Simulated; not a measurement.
A crystal relaxed with r2SCAN has space group R-3c:H (No. 167) and a = 5.531 Å, c = 13.351 Å.

| atom | site | x | y | z |
| --- | --- | --- | --- | --- |
| La | 6a | 0.3333 | 0.6667 | 0.9167 |
| Ga | 6b | 0.0000 | 0.0000 | 0.0000 |
| Xx | 18e | 0.5611 | 0.0000 | 0.2500 |

r2SCAN gives an indirect gap of 4.44 eV, from Γ–S₀ (0.91 of the way from Γ) to Γ; the least direct gap is 4.59 eV at Γ. With HSE06 the valence top lies at Γ–S₀ (0.91 of the way from Γ) and the conduction bottom at Γ, 5.47 eV higher; the smallest vertical gap, at Γ, is 5.60 eV. The PBE gap is indirect, 3.71 eV (Γ–S₀ (0.90 of the way from Γ) to Γ), below the direct gap of 3.85 eV at Γ. Meshes: r2SCAN 6×6×6, HSE06 4×4×4, PBE 6×6×6. r2SCAN's ε∞ is 4.7 along x and y, 4.5 along z.

Q: Which element is Xx?
A. O
B. S
C. Se
D. Te

A: A. Xx is O: a 10-atom cell of LaGaO3 started from a crystallographic database. La is surrounded by 9 O at 2.43–2.76 Å; Ga is surrounded by 6 O at 1.98 Å; O is surrounded by 2 Ga at 1.98 Å and 3 La at 2.43–2.76 Å.

No spin polarisation and no zero-point or thermal motion.

The runs are scalar-relativistic, without spin-orbit coupling.

Where an edge lies off the special points, it is a point of the mesh or the k point where a search put PBE's edge or least direct gap, reused for the other functionals, whose own edges may lie a little apart.

The meshes of the hybrids are coarse, so their gaps aren't converged to the digits shown.

For a response run the program warns that the ground state's bands aren't all converged, so ε∞ carries an extra error.

Time and hardware: 7 timed runs behind this (inputs of 10 atoms) took 8.5 s to 1.7 min of wall time each (median 53 s), on 2 threads of AMD EPYC 7R13 (Zen 3), plus one NVIDIA H100 GPU for 3 of the runs. Of these: PBE band structure, 8.5 s on 2 threads; r2SCAN single point, 11 s on 2 threads; r2SCAN relaxation, 56 s on 2 threads; HSE06 single point, 70 s on one NVIDIA H100 GPU, with 2 threads. This isn't a like-for-like benchmark. The hosts were shared, so the times are rough. The program was a development build.
